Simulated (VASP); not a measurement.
TaSe2:

```
CELL_PARAMETERS angstrom
3.50985 0.00000 0.00000
-1.75492 3.03962 0.00000
0.00000 0.00000 6.59960
ATOMIC_POSITIONS crystal
Ta 0.00000 0.00000 0.00000
Se 0.66667 0.33333 0.75339
Se 0.33333 0.66667 0.24661
```

The cell is a database's computed one.

* Program: VASP 6.6.1
* Task: relaxation of cell and atoms
* Functional: PBEsol
* Potentials or basis: VASP PAW PBE potentials, release 64 (Ta_pv, Se)
* Cutoff: 600 eV
* k mesh: 12 × 12 × 6
* Occupations: methfessel-paxton, width 0.1 eV
* Spin: no spin polarisation

At the start: pressure -2.4 GPa; volume 23.47 Å³/atom.

Q: How do energy, volume and symmetry change on relaxing?

A: Over 34 steps the energy falls by 16.1 meV/atom and the volume is 21.36 Å³/atom (-9.0 %); space group P-3m1 (No. 164, to 0.05 Å).

Step by step:
```tsv
step	energy change (eV)	largest force (eV/Å)	pressure (GPa)	volume (Å³)
1	0.0000	0.0339	-2.38	70.41
2	-0.0090	0.6549	2.92	66.91
3	-0.0196	0.3776	0.56	68.37
4	-0.0323	0.0907	-0.16	67.90
5	-0.0324	0.0551	-0.24	67.84
6	-0.0334	0.0868	0.04	67.49
7	-0.0341	0.1600	0.80	66.66
8	-0.0343	0.1580	0.80	66.62
9	-0.0348	0.1515	0.79	66.50
10	-0.0358	0.1400	0.80	66.25
11	-0.0375	0.1159	0.85	65.77
12	-0.0396	0.0686	0.95	64.82
13	-0.0421	0.0034	0.37	64.99
14	-0.0436	0.1108	-0.62	65.31
15	-0.0454	0.0674	-0.55	65.22
16	-0.0468	0.0073	-0.40	65.06
17	-0.0471	0.0534	-0.01	64.83
18	-0.0471	0.0565	0.02	64.82
19	-0.0473	0.0452	-0.01	64.77
20	-0.0474	0.0107	-0.04	64.63
21	-0.0476	0.0154	0.01	64.54
22	-0.0478	0.0307	0.17	64.29
23	-0.0477	0.0605	0.53	63.80
24	-0.0478	0.0449	0.37	64.06
25	-0.0479	0.0427	0.33	64.05
26	-0.0480	0.0354	0.30	64.02
27	-0.0481	0.0216	0.22	63.96
28	-0.0482	0.0061	0.07	63.84
29	-0.0482	0.0022	0.10	63.86
30	-0.0482	0.0006	0.11	63.87
31	-0.0482	0.0010	0.09	63.87
32	-0.0482	0.0016	0.09	63.89
33	-0.0482	0.0038	0.05	63.95
34	-0.0482	0.0083	-0.03	64.08
```

Final structure:
```cif
data_structure
_symmetry_space_group_name_H-M 'P 1'
_symmetry_Int_Tables_number 1
_cell_length_a 3.4295
_cell_length_b 3.4295
_cell_length_c 6.2912
_cell_angle_alpha 90.000
_cell_angle_beta 90.000
_cell_angle_gamma 120.000
_cell_volume 64.08
loop_
_atom_site_label
_atom_site_type_symbol
_atom_site_fract_x
_atom_site_fract_y
_atom_site_fract_z
_atom_site_occupancy
Ta1 Ta 0.00000 0.00000 0.00000 1
Se1 Se 0.66667 0.33333 0.73533 1
Se2 Se 0.33333 0.66667 0.26467 1
```

Caveat: the PAW data sets were made with another functional, which shifts forces and pressure a little; this functional lacks dispersion, which binds the layers, so the pressure and a relaxed spacing across them are unreliable.

Cost: the PBEsol cell relaxation behind this (3 atoms in its input) needed 12 min of wall time on one MPI rank of Intel Xeon 6975P-C (Granite Rapids). Command: `mpirun -np 1 vasp_std > vasp.out`. The host was shared, so the time is rough.
